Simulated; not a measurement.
Set up this calculation, as the native input.

```yaml
Task: relaxation of cell and atoms
Functional: LDA
Potentials_or_basis: all-electron LAPW, scalar-relativistic
Basis_error_allowed: 0.001 eV/atom
k_mesh: 9 × 9 × 9
Occupations: fermi-dirac, width 0.05 eV
Spin: collinear spin, ferromagnetic start
Starting_moments: "[1.0, 1.0] μB"
```

TiNi:

```xyz
2
Lattice="2.9881 0.0000 0.0000 0.0000 2.9881 0.0000 0.0000 0.0000 2.9881" Properties=species:S:1:pos:R:3 pbc="T T T"
Ni    0.0000    0.0000    0.0000
Ti    1.4940    1.4940    1.4940
```

The cell comes from a database or a generator and needn't be the stable form of this composition.

These files were run (other wordings do the same):

input.yaml

```yaml
crystal:
  lattice:
    - [2.98806613, 0.0, 0.0]
    - [0.0, 2.98806613, 0.0]
    - [0.0, 0.0, 2.98806613]
  atoms:
    - { symbol: Ni, position: [0.0, 0.0, 0.0], spin: 1.0 }
    - { symbol: Ti, position: [0.5, 0.5, 0.5], spin: 1.0 }
kpoints:
  mp_grid: { grid: [9, 9, 9] }
scf:
  occupations: { method: fermi_dirac, width: 0.05 }
hamiltonian:
  xc: lda
  pseudopotentials: { kind: all_electron, lapw: { basis_error: 0.001 } }
magnetization:
  spin_polarized: true
output:
  forces: true
  stress: true
relax:
  f_tol: 0.01
  max_steps: 60
  cell: {}
```

Potentials or basis: all-electron LAPW, scalar-relativistic.

Launch:

```console
$ dft run input.yaml --threads 2 --pin off --max-ram 6144MiB --backend cpu --events-out ev --progress --plain --runs-dir out
```

Results of the run:

- Relaxed volume: 12.67 Å³/atom
- Relaxed cell: a = 2.937 Å, b = 2.937 Å, c = 2.937 Å, α = 90.00°, β = 90.00°, γ = 90.00°
- Space group after relaxing (to 0.05 Å): Pm-3m (No. 221)
- Energy gained by relaxing: 19.2 meV/atom
- Ionic steps: 3
- Pressure after relaxing: 0.0 GPa
- Net moment: 0.00 μB per cell
- Absolute moment: 0.00 μB per cell

Caveat: the starting moments weren't kept.

It took 20 s on 2 threads of Arm Neoverse V2, with other jobs on the host, peak memory 0.43 GiB.
